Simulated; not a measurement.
The system is HgSe.

```
CELL_PARAMETERS angstrom
0.00000 2.90461 2.90461
2.90461 0.00000 2.90461
2.90461 2.90461 0.00000
ATOMIC_POSITIONS crystal
Hg 0.00000 0.00000 0.00000
Se 0.50000 0.50000 0.50000
```

Measurements of this composition are mostly on another form, of space group No. 216.

Base run:

| Item | Value |
| --- | --- |
| Program | unnamed code |
| Functional | RPBE |
| Potentials or basis | built-in PAW |
| Cutoff | 420 eV (not typed: the program's choice for these potentials) |
| k mesh | 8 × 8 × 8 |
| Occupations | fermi-dirac, width 0.05 eV |
| Spin | no spin polarisation |

Its results: band gap on the k mesh none (metal or under the smearing width); pressure 1.8 GPa.

Problem. The run is repeated on the same cell with these changes: functional from RPBE to revPBE. What comes out?

Solution. Band gap on the k mesh none (metal or under the smearing width); pressure 1.2 GPa.

Caveats: spin-orbit coupling is left out, which moves the levels of the heavy elements; the PAW data sets come from PBE, with cores solved anew for the run's functional, which leaves a small shift of forces and pressure.

Wall times with 2 atoms in the input: revPBE band structure, 2.9 s; RPBE band structure, 2.9 s. They ran on 2 threads of Arm Neoverse V1. Each time covers all that its run computed. The hosts were shared, and the program was a development build.
